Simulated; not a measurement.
The system is CrBr2.

```xyz
3
Lattice="3.7447 -1.8311 0.0000 3.7447 1.8311 0.0000 -0.7268 0.0000 6.4659" Properties=species:S:1:pos:R:3 pbc="T T T"
Br    2.0956    0.0000    4.9579
Br    4.6669    0.0000    1.5080
Cr    0.0000    0.0000    0.0000
```

The cell is a database's computed one.

Base run:

* Program: an electronic-structure code
* Functional: LDA
* Potentials or basis: built-in PAW
* Cutoff: 420 eV (not typed: the program's choice for these potentials)
* k mesh: 8 × 8 × 4
* Occupations: fermi-dirac, width 0.05 eV
* Spin: collinear spin, ferromagnetic start
* Starting moments: [0.0, 0.0, 3.0] μB

Its results: band gap on the k mesh 0.26 eV, indirect (least direct gap 0.47 eV); pressure -4.2 GPa; net moment 4.00 μB per cell; site moments Br -0.01; Cr +3.49 μB; largest force 0.579 eV/Å.

Task: The run is repeated on the same cell with these changes: functional from LDA to PBE. What comes out?

Result: Band gap on the k mesh 0.51 eV, indirect (least direct gap 0.71 eV); pressure -0.2 GPa; net moment 4.00 μB per cell; site moments Br -0.02; Cr +3.51 μB; largest force 0.136 eV/Å.

PBE binds less tightly than LDA, so the same cell stands under more pressure.

Caveats: the PAW data sets come from PBE, with cores solved anew for the run's functional, which leaves a small shift of forces and pressure (some runs); this functional lacks dispersion, which binds the layers, so the pressure and a relaxed spacing across them are unreliable (some runs).

Wall time of the runs with 3 atoms in the input: PBE band structure, 33 s; LDA band structure, 39 s. They ran on one thread of Intel Xeon at 2.3 GHz. Launch command: `dft run input.yaml --threads 1 --pin off --max-ram 3584MiB --backend cpu --events-out ev --progress --plain --runs-dir out`. This isn't a like-for-like benchmark. The hosts were shared with other jobs. The program was a development build.
